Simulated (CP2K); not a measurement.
# SnS (Cmcm) in CP2K: reference runs

Reference runs on SnS: the cell as given and a disturbed copy.

All numbers are computed with CP2K 2026.2; they aren't measurements. Logs are shortened: lines on timing, memory, paths and dates and some standing lists are left out, and cuts for length are marked.

**1. The crystal as given**

The structure is orthorhombic, space group Cmcm (No. 63). The conventional cell has a = 4.148 Å, b = 11.480 Å, c = 4.177 Å, α = 90.00°, β = 90.00°, γ = 90.00°. Sn (site symmetry m2m) has 5 S at 2.63 to 2.96 Å as nearest neighbours. Around S (site symmetry m2m) lie 5 Sn at 2.63 to 2.96 Å.

Measurements of this composition are mostly on another form, of space group No. 62.

**2. Single point, PBE**

Input file sns_scf.inp:

```
&GLOBAL
  PROJECT sns_scf
  RUN_TYPE ENERGY_FORCE
  PRINT_LEVEL LOW
&END GLOBAL
&FORCE_EVAL
  METHOD QS
  STRESS_TENSOR ANALYTICAL
  &DFT
    BASIS_SET_FILE_NAME BASIS_MOLOPT_UZH
    POTENTIAL_FILE_NAME POTENTIAL_UZH
    &MGRID
      CUTOFF 450
      REL_CUTOFF 60
      NGRIDS 5
    &END MGRID
    &QS
      METHOD GPW
      EPS_DEFAULT 1.0E-10
    &END QS
    &KPOINTS
      SCHEME MONKHORST-PACK 7 7 7
      GAMMA_CENTERED T
      SYMMETRY T
      SYMMETRY_BACKEND SPGLIB
    &END KPOINTS
    &SCF
      SCF_GUESS ATOMIC
      EPS_SCF 1.0E-6
      MAX_SCF 100
      ADDED_MOS 14
      CHOLESKY OFF
      EPS_EIGVAL 1.0E-7
      &DIAGONALIZATION ON
        ALGORITHM STANDARD
      &END DIAGONALIZATION
      &MIXING ON
        METHOD BROYDEN_MIXING
        ALPHA 0.4
        BETA 1.5
        NBUFFER 8
      &END MIXING
      &SMEAR ON
        METHOD FERMI_DIRAC
        ELECTRONIC_TEMPERATURE [K] 580.226
      &END SMEAR
    &END SCF
    &XC
      &XC_FUNCTIONAL PBE
      &END XC_FUNCTIONAL
    &END XC
    &PRINT
      &KPOINTS ON
      &END KPOINTS
      &MULLIKEN ON
      &END MULLIKEN
      &MO ON
        ENERGIES T
        OCCUPATION_NUMBERS T
        &EACH
          QS_SCF 0
        &END EACH
        ADD_LAST NUMERIC
      &END MO
      &LOWDIN ON
      &END LOWDIN
      &HIRSHFELD ON
        SHAPE_FUNCTION DENSITY
      &END HIRSHFELD
      &E_DENSITY_CUBE ON
        STRIDE 1
      &END E_DENSITY_CUBE
      &V_HARTREE_CUBE ON
        STRIDE 1
      &END V_HARTREE_CUBE
      &ELF_CUBE ON
        STRIDE 1
      &END ELF_CUBE
    &END PRINT
  &END DFT
  &SUBSYS
    &CELL
      A 6.1032021104 0.0000000000 0.0000000000
      B -4.6936220499 3.9011521443 0.0000000000
      C 0.0000000000 0.0000000000 4.1770000000
      PERIODIC XYZ
    &END CELL
    &COORD
      SCALED
      Sn  0.1200000000 0.8800000000 0.7500000000
      Sn  0.8800000000 0.1200000000 0.2500000000
      S   0.3490000000 0.6510000000 0.7500000000
      S   0.6510000000 0.3490000000 0.2500000000
    &END COORD
    &KIND Sn
      BASIS_SET TZVP-MOLOPT-PBE-GTH-q4
      POTENTIAL GTH-PBE-q4
    &END KIND
    &KIND S
      BASIS_SET TZVP-MOLOPT-PBE-GTH-q6
      POTENTIAL GTH-PBE-q6
    &END KIND
    &PRINT
      &ATOMIC_COORDINATES ON
      &END ATOMIC_COORDINATES
      &CELL ON
      &END CELL
      &SYMMETRY ON
      &END SYMMETRY
    &END PRINT
  &END SUBSYS
  &PRINT
    &FORCES ON
    &END FORCES
    &STRESS_TENSOR ON
    &END STRESS_TENSOR
  &END PRINT
&END FORCE_EVAL
```

Potentials or basis: POTENTIAL_UZH Sn GTH-PBE-q4, S GTH-PBE-q6; TZVP-MOLOPT-PBE-GTH basis.

Run with:

```console
$ OMP_NUM_THREADS=1 cp2k.psmp -i sns_scf.inp -o sns_scf.out
```

sns_scf.out:

```text

 CP2K| version string:                                       CP2K version 2026.2
 CP2K| Input file name                                               sns_scf.inp

 GLOBAL| Force Environment number                                              1
 GLOBAL| Basis set file name                                    BASIS_MOLOPT_UZH
 GLOBAL| Potential file name                                       POTENTIAL_UZH
 GLOBAL| MM Potential file name                                     MM_POTENTIAL
 GLOBAL| Coordinate file name                                      __STD_INPUT__
 GLOBAL| Method name                                                        CP2K
 GLOBAL| Project name                                                    sns_scf
 GLOBAL| Run type                                                   ENERGY_FORCE
 GLOBAL| FFT library                                                       FFTW3
[... 8 lines left out ...]
 GLOBAL| CPU model name                                                  UNKNOWN

 CELL| Volume [angstrom^3]:                                            99.452365
 CELL| Vector a [angstrom]:       6.103     0.000     0.000   |a| =     6.103202
 CELL| Vector b [angstrom]:      -4.694     3.901     0.000   |b| =     6.103202
 CELL| Vector c [angstrom]:       0.000     0.000     4.177   |c| =     4.177000
 CELL| Angle (b,c), alpha [degree]:                                    90.000000
 CELL| Angle (a,c), beta  [degree]:                                    90.000000
 CELL| Angle (a,b), gamma [degree]:                                   140.267987
 CELL| Numerically orthorhombic:                                              NO
 CELL| Periodicity                                                           XYZ

 CELL_REF| Volume [angstrom^3]:                                        99.452365
 CELL_REF| Vector a [angstrom     6.103     0.000     0.000   |a| =     6.103202
 CELL_REF| Vector b [angstrom    -4.694     3.901     0.000   |b| =     6.103202
 CELL_REF| Vector c [angstrom     0.000     0.000     4.177   |c| =     4.177000
 CELL_REF| Angle (b,c), alpha [degree]:                                90.000000
 CELL_REF| Angle (a,c), beta  [degree]:                                90.000000
 CELL_REF| Angle (a,b), gamma [degree]:                               140.267987
 CELL_REF| Numerically orthorhombic:                                          NO
 CELL_REF| Periodicity                                                       XYZ
[... 10 lines left out ...]

  Total number of            - Atomic kinds:                                   2
                             - Atoms:                                          4
                             - Shell sets:                                     4
                             - Shells:                                        28
                             - Primitive Cartesian functions:                 16
                             - Cartesian basis functions:                     72
                             - Spherical basis functions:                     68

  Maximum angular momentum of- Orbital basis functions:                        2
                             - Local part of the GTH pseudopotential:          0
                             - Non-local part of the GTH pseudopotential:      4

 MODULE QUICKSTEP: ATOMIC COORDINATES IN ANGSTROM

   Atom Kind Element         X             Y             Z       Z(eff)     Mass
      1    1 Sn   50     -3.398003      3.433014      3.132750   4.0000 118.7100
      2    1 Sn   50      4.807583      0.468138      1.044250   4.0000 118.7100
      3    2 S    16     -0.925530      2.539650      3.132750   6.0000  32.0650
      4    2 S    16      2.335110      1.361502      1.044250   6.0000  32.0650

 Crystal Symmetry Information
       International Symbol:                                                Cmcm
       Point Group Symbol:                                                   mmm
       Schoenflies Symbol:                                                D2h^17
       Number of Symmetry Operations:                                          8

 SCF PARAMETERS         Density guess:                                    ATOMIC
[... 9 lines left out ...]
                        --------------------------------------------------------
                        level_shift [a.u.]:                             0.000000
                        added MOs                                        14    0
                        --------------------------------------------------------
                        Mixing method:                            BROYDEN_MIXING
                                                charge density mixing in g-space
                        --------------------------------------------------------
                        Smear method:                                FERMI_DIRAC
                        Electronic temperature [K]:                        580.2
                        Electronic temperature [a.u.]:                  1.84E-03
                        Accuracy threshold:                             1.00E-10
                        --------------------------------------------------------
                        No outer SCF

[... 94 lines left out ...]
  Core Hamiltonian energy:                                     13.74295090847128
  Hartree energy:                                              28.57812448400010
  Exchange-correlation energy:                                 -6.52265948672033
  Electronic entropic energy:                                  -0.00000020329596
  Fermi energy:                                                 0.17067045122491

  Total energy:                                               -27.46817095926916
  Total energy (extrapolated to T->0):                        -27.46817085762117

 MO| EIGENVALUES AND OCCUPATION NUMBERS FOR K POINT 1
 MO|
 MO|  Index      Eigenvalue [a.u.]        Eigenvalue [eV]             Occupation
 MO|      1              -0.299568              -8.151647               2.000000
 MO|      2              -0.289972              -7.890544               2.000000
 MO|      3              -0.122799              -3.341528               2.000000
 MO|      4              -0.105211              -2.862925               2.000000
 MO|      5               0.029189               0.794278               2.000000
 MO|      6               0.056522               1.538042               2.000000
[... 256 lines left out ...]
 MO|     23               0.688795              18.743072               0.000000
 MO|     24               0.710737              19.340128               0.000000
 MO| Sum:                                                              20.000000
 MO| E(Fermi):            0.170670 a.u.          4.644179 eV
 MO| Band gap:            0.141639 a.u.          3.854190 eV

 MO| EIGENVALUES AND OCCUPATION NUMBERS FOR K POINT 10
 MO|
 MO|  Index      Eigenvalue [a.u.]        Eigenvalue [eV]             Occupation
 MO|      1              -0.294050              -8.001512               2.000000
 MO|      2              -0.287085              -7.811979               2.000000
 MO|      3              -0.114170              -3.106719               2.000000
 MO|      4              -0.070550              -1.919770               2.000000
 MO|      5              -0.005209              -0.141741               2.000000
 MO|      6               0.024099               0.655762               2.000000
[... 106 lines left out ...]
 MO|     23               0.688962              18.747611               0.000000
 MO|     24               0.703415              19.140891               0.000000
 MO| Sum:                                                              20.000000
 MO| E(Fermi):            0.170670 a.u.          4.644179 eV
 MO| Band gap:            0.157898 a.u.          4.296625 eV

 MO| EIGENVALUES AND OCCUPATION NUMBERS FOR K POINT 14
 MO|
 MO|  Index      Eigenvalue [a.u.]        Eigenvalue [eV]             Occupation
 MO|      1              -0.296124              -8.057948               2.000000
 MO|      2              -0.285322              -7.764020               2.000000
 MO|      3              -0.108373              -2.948984               2.000000
 MO|      4              -0.072836              -1.981972               2.000000
 MO|      5              -0.006209              -0.168952               2.000000
 MO|      6               0.022473               0.611521               2.000000
[... 16 lines left out ...]
 MO|     23               0.666301              18.130978               0.000000
 MO|     24               0.695177              18.916731               0.000000
 MO| Sum:                                                              20.000000
 MO| E(Fermi):            0.170670 a.u.          4.644179 eV

 [... the levels of further k-points ...]

 The electron density is written in Cube    file format to the file:

 sns_scf-ELECTRON_DENSITY-1_0.cube

 !-----------------------------------------------------------------------------!
                     Mulliken Population Analysis

 #  Atom  Element  Kind  Atomic population                           Net charge
       1     Sn       1          3.339012                              0.660988
       2     Sn       1          3.339012                              0.660988
       3     S        2          6.660988                             -0.660988
       4     S        2          6.660988                             -0.660988
 # Total charge                             20.000000                  0.000000

 !-----------------------------------------------------------------------------!

 !-----------------------------------------------------------------------------!
                           Hirshfeld Charges

  #Atom  Element  Kind  Ref Charge     Population                    Net charge
      1       Sn     1       4.000          3.766                         0.234
      2       Sn     1       4.000          3.766                         0.234
      3       S      2       6.000          6.234                        -0.234
      4       S      2       6.000          6.234                        -0.234

  Total Charge                                                           -0.000
 !-----------------------------------------------------------------------------!

 LOWDIN POPULATION ANALYSIS

 #  Atom  Element  Kind  Atomic population                           Net charge
       1     Sn       1          3.803785                              0.196215
       2     Sn       1          3.803785                              0.196215
       3     S        2          6.196215                             -0.196215
       4     S        2          6.196215                             -0.196215
 # Total charge                             20.000000                  0.000000

               ----- ELF is computed on the real space grid -----

 ELF is written in Cube    file format to the file:

 sns_scf-ELF_S1-1_0.cube

 ENERGY| Total FORCE_EVAL ( QS ) energy [hartree]            -27.468168975728609

 FORCES| Atomic forces [hartree/bohr]
 FORCES|   Atom     x               y               z               |f|
 FORCES|      1  5.90274058E-03 -2.13281148E-03 -5.29474679E-10   6.27624339E-03
 FORCES|      2 -5.90274058E-03  2.13280924E-03  4.81524859E-10   6.27624263E-03
 FORCES|      3  9.73747144E-04 -3.51833940E-04 -4.65511135E-10   1.03536014E-03
 FORCES|      4 -9.73747140E-04  3.51836178E-04  5.13459130E-10   1.03536090E-03
 FORCES| Sum     8.12128143E-14 -4.03774236E-14 -1.82417354E-15
 FORCES| Total atomic force                                       9.07148563E-14

 STRESS| Analytical stress tensor [bar]
 STRESS|                        x                   y                   z
 STRESS|      x        7.18702528010E+03  -6.44291885544E+03   8.06851481248E-04
 STRESS|      y       -6.44291885544E+03  -8.31650172929E+03  -2.91503835543E-04
 STRESS|      z        8.06851481248E-04  -2.91503835543E-04  -8.76486176749E+03
 STRESS| 1/3 Trace                                            -3.29811273890E+03
 STRESS| Determinant                                           8.87723707238E+11

 STRESS| Eigenvectors and eigenvalues of the analytical stress tensor [bar]
 STRESS|                        1                   2                   3
 STRESS| Eigenvalues  -1.06444723883E+04  -8.76486176749E+03   9.51499593908E+03
 STRESS|      x           0.339820217945     -0.000000044133      0.940490414346
 STRESS|      y           0.940490414346      0.000000015962     -0.339820217945
 STRESS|      z          -0.000000000015      1.000000000000      0.000000046931
```

It took 30 s on 1 thread of Arm Neoverse V2, shared host; peak memory 0.41 GiB.

Results:

| Property | Result |
| --- | --- |
| Free energy | -747.4469 eV |
| Pressure | -0.3 GPa |
| Largest force | 0.323 eV/Å |
| Band gap on the k mesh | 0.85 eV, indirect (least direct gap 0.96 eV) |
| Mulliken charges | Sn +0.66; S -0.66 e |
| Hirshfeld charges | Sn +0.23; S -0.23 e |

Forces on the atoms (eV/Å):
```
Sn   0.304 -0.110  0.000
Sn  -0.304  0.110  0.000
S    0.050 -0.018  0.000
S   -0.050  0.018  0.000
```

Stress tensor (GPa, compression positive):
```
 0.72 -0.64  0.00
-0.64 -0.83  0.00
 0.00  0.00 -0.88
```

Levels at points of the mesh, in eV from the valence-band top:
```tsv
k point	band 7	band 8	band 9	band 10	band 11	band 12	band 13	band 14
(0.00, 0.00, 0.00)	-3.03	-2.17	-1.68	-0.51	4.02	4.24	4.50	4.63
```

Caveat: Mulliken charges move with the basis; spin-orbit coupling is left out, which moves the levels of the heavy elements; an odd mesh through Γ misses points on the zone boundary, where band edges often lie; the cell was measured hot, at 905 K; the basis of atomic orbitals isn't converged, which shifts pressures, moduli and gaps.

(Continued in part 2 of 2.)
